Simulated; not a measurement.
**PbCl2 — electric field gradients**

The cell is a Materials Project structure (computed, not necessarily an observed phase), its atoms then relaxed with r2SCAN in this cell.

Space group P2_1/c (No. 14); a = 10.0690, b = 4.2440, c = 15.6256 Å, β = 90.18°.

| site | Wyckoff | site symmetry | x | y | z |
| --- | --- | --- | --- | --- | --- |
| Pb1 | 4e | 1 | 0.3408 | 0.2576 | 0.6664 |
| Pb2 | 4e | 1 | 0.8412 | 0.7517 | 0.0839 |
| Cl9 | 4e | 1 | 0.6974 | 0.2511 | 0.4973 |
| Cl10 | 4e | 1 | 0.8029 | 0.2462 | 0.2472 |
| Cl14 | 4e | 1 | 0.9502 | 0.7496 | 0.4152 |
| Cl16 | 4e | 1 | 0.4506 | 0.2545 | 0.8349 |

One atom of each set is listed.

Computed with an electronic-structure code: DFT, r2SCAN, plane waves and PAW, scalar-relativistic, 500 eV cutoff, Γ-centred 3×7×2 k-points, Fermi–Dirac smearing 0.01 eV.

Conventions: |V_zz| ≥ |V_yy| ≥ |V_xx|, η = (V_xx − V_yy)/V_zz, C_Q = eQV_zz/h.

³⁵Cl: I = 3/2, Q = -81.12 mb. Nuclear quadrupole moments: year-2017 set (Pyykkö).

(1) What field gradients does the calculation give at each kind of site?

Results:

(1) 

```json
{"site": "Pb1", "atoms": "4", "first shell": "8 Cl at 2.85–3.37 Å", "V_zz (10²¹ V/m²)": "4.75", "η": "0.16", "C_Q (MHz)": "–"}
{"site": "Pb2", "atoms": "4", "first shell": "8 Cl at 2.86–3.36 Å", "V_zz (10²¹ V/m²)": "4.74", "η": "0.29", "C_Q (MHz)": "–"}
{"site": "Cl9", "atoms": "4", "first shell": "4 Pb at 2.89–3.37 Å", "V_zz (10²¹ V/m²)": "-8.65", "η": "0.25", "C_Q (MHz)": "17.0"}
{"site": "Cl10", "atoms": "4", "first shell": "4 Pb at 2.89–3.36 Å", "V_zz (10²¹ V/m²)": "-8.66", "η": "0.24", "C_Q (MHz)": "17.0"}
{"site": "Cl14", "atoms": "4", "first shell": "4 Pb at 2.86–3.19 Å", "V_zz (10²¹ V/m²)": "3.54", "η": "0.15", "C_Q (MHz)": "-6.95"}
{"site": "Cl16", "atoms": "4", "first shell": "4 Pb at 2.85–3.20 Å", "V_zz (10²¹ V/m²)": "3.49", "η": "0.17", "C_Q (MHz)": "-6.85"}
```

Pb has no stable isotope with a ground-state quadrupole moment in the table, so no C_Q is given.

Spin–orbit coupling is left out, which by the program's warning shifts gradients at and beside Pb by some per cent, and by up to a factor of two.

Time and hardware: the run behind this (24 atoms in its input) took 10 min (wall time) on 4 threads of Arm Neoverse N1, with a peak memory of 4.8 GiB. Launch command: `dft run input.yaml --threads 4 --pin off --max-ram 8192MiB --backend cpu --events-out ev --progress --plain --runs-dir out`. The host was shared with other jobs. The program was a development build.
